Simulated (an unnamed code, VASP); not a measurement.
**AlP in VASP and in the unnamed code**

INCAR

```
SYSTEM = AlP
ALGO     = Fast           ! electronic algorithm
EDIFF    = 1E-6           ! SCF threshold, eV
ENCUT    = 520            ! plane-wave cutoff, eV
GGA      = PE             ! functional
ISIF     = 2              ! what is computed and relaxed
ISMEAR   = 0              ! smearing method
LASPH    = .True.         ! aspherical terms in the spheres
LCHARG   = .False.        ! write CHGCAR
LREAL    = .False.        ! projectors in reciprocal space
LWAVE    = .False.        ! write WAVECAR
NBANDS   = 26             ! bands
NELM     = 100            ! most SCF steps
PREC     = Accurate       ! precision mode
SIGMA    = 0.05           ! smearing width, eV
```

KPOINTS

```
k-points
0
Gamma
  8 4 4
  0 0 0
```

POSCAR

```
AlP
1.0
   -3.8876750221      0.0000000000      0.0000000000
    0.0000000000      0.0000000000     -6.3807248745
    0.0000000001     -6.7336506615      0.0000000000
Al P
4 4
Direct
    0.5000000000      0.9999563089      0.1666666667
    0.0000000000      0.9999563089      0.6666666667
    0.0000000000      0.4999563089      0.3333333333
    0.5000000000      0.4999563089      0.8333333333
    0.5000000000      0.6250436911      0.1666666667
    0.0000000000      0.6250436911      0.6666666667
    0.0000000000      0.1250436911      0.3333333333
    0.5000000000      0.1250436911      0.8333333333
```

Input for the unnamed code:

```yaml
crystal:
  lattice:
    - [-3.8876750221, 0.0, 0.0]
    - [0.0, 0.0, -6.3807248745]
    - [1.0e-10, -6.7336506615, 0.0]
  atoms:
    - { symbol: Al, position: [0.5, 0.9999563089, 0.1666666667] }
    - { symbol: Al, position: [0.0, 0.9999563089, 0.6666666667] }
    - { symbol: Al, position: [0.0, 0.4999563089, 0.3333333333] }
    - { symbol: Al, position: [0.5, 0.4999563089, 0.8333333333] }
    - { symbol: P, position: [0.5, 0.6250436911, 0.1666666667] }
    - { symbol: P, position: [0.0, 0.6250436911, 0.6666666667] }
    - { symbol: P, position: [0.0, 0.1250436911, 0.3333333333] }
    - { symbol: P, position: [0.5, 0.1250436911, 0.8333333333] }
basis:
  ecutwfc: 420
kpoints:
  mp_grid: { grid: [8, 4, 4] }
hamiltonian:
  xc: pbe
scf:
  occupations: { method: gaussian, width: 0.05 }
output:
  forces: true
  stress: true
  eigenvalues: true
  write_density: true
  write_potential: true
  elf: true
  volumetric_format: npy
```

Alike in both runs: task single point; functional PBE; k mesh 8 × 4 × 4; occupations gaussian, width 0.05 eV; no spin polarisation.

|  | VASP | unnamed code |
| --- | --- | --- |
| version | VASP 6.6.1 | unnamed code |
| potentials or method | VASP PAW PBE potentials, release 64 (Al, P) | scalar-relativistic, plane waves, PAW |
| plane-wave cutoff (eV) | 520 | 420 |
| valence electrons in the cell | 32 | 32 |

```tsv
	VASP	unnamed code	unnamed code less VASP
gap on the k mesh at the Fermi level (eV)	1.96	1.96	+0.002
least direct gap on the mesh (eV)	1.96	1.96	+0.002
pressure (GPa)	-0.1	0.0	+0.09
```

A k mesh can miss the band edges.

Run times:

|  | VASP | unnamed code |
| --- | --- | --- |
| wall time | not given | 12 s |
| run on | 1 core | 2 threads |
| processor | Intel Xeon 6975P-C (Granite Rapids) | Arm Neoverse V1 |
| launch command | `mpirun -np 1 vasp_std > vasp.out` | `dft run input.yaml --threads 2 --pin off --max-ram 5120MiB --backend cpu --events-out ev --progress --plain --runs-dir out` |

Each time is that of a single run on a host shared with other jobs, which can slow it. A run may also have computed things that aren't shown. The unnamed code was a development build. These times show the scale of the cost.
